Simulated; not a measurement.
# Compressing NbRh: a fit and a missing row

NbRh, Pmma, a = 4.517 Å, b = 2.803 Å, c = 4.864 Å. The structure is a COD entry; whether it is the stable form wasn't checked. The program: PBEsol, PAW, 420 eV, Γ-centred 10×16×10 mesh on 4 atoms, Gaussian smearing 0.10 eV; no spin polarisation. Shape and atoms are relaxed at each volume; pressure is positive in compression.

```
V (Å³/atom) P (GPa)
     13.549        ?
     14.011    27.59
     14.473    16.88
     14.935     7.77
     15.397     0.01
     15.859    -6.58
     16.320   -12.17
     16.936   -18.30
```

Task: Take V0 = 15.397 Å³/atom, count pressures from its P0 = 0.01 GPa, fit the third-order Birch–Murnaghan form to the other rows, and predict the missing pressure.

Result: With the Eulerian strain f = ½[(V0/V)^(2/3) − 1] and y = (P − P0)/[3f(1 + 2f)^(5/2)], the form is the line y = B0 + 1.5 B0 (B0′ − 4) f. Rows (f, y): 0.03245, 242.1; 0.02106, 240.8; 0.01026, 239.6; -0.00976, 236.4; -0.01903, 235.1; -0.03077, 232.5. Means f = 0.0007017, y = 237.75; Σ(Δf)² = 0.003003, ΣΔfΔy = 0.4495; the slope is their ratio. y = 237.6 + 149.7 f GPa, so B0 = 237.6 GPa and B0′ = 4 + 2 × (149.7)/(3 × 237.6) = 4.42. At V = 13.549, f = 0.04449, y = 244.26 and P = 40.35 GPa. The run gave 40.20 GPa, so the fit is 0.15 GPa too high, a small miss on the scale of the series.

Wall time of the runs with 4 atoms in the input, where recorded: PBEsol fixed-volume relaxation (7 runs), 67 s to 1.9 min each; PBEsol cell relaxation, 1.8 min. They ran on one thread of virtual AMD Turin (Zen 5). Each time covers all that its run computed. The hosts were shared with other jobs. The program was a development build.
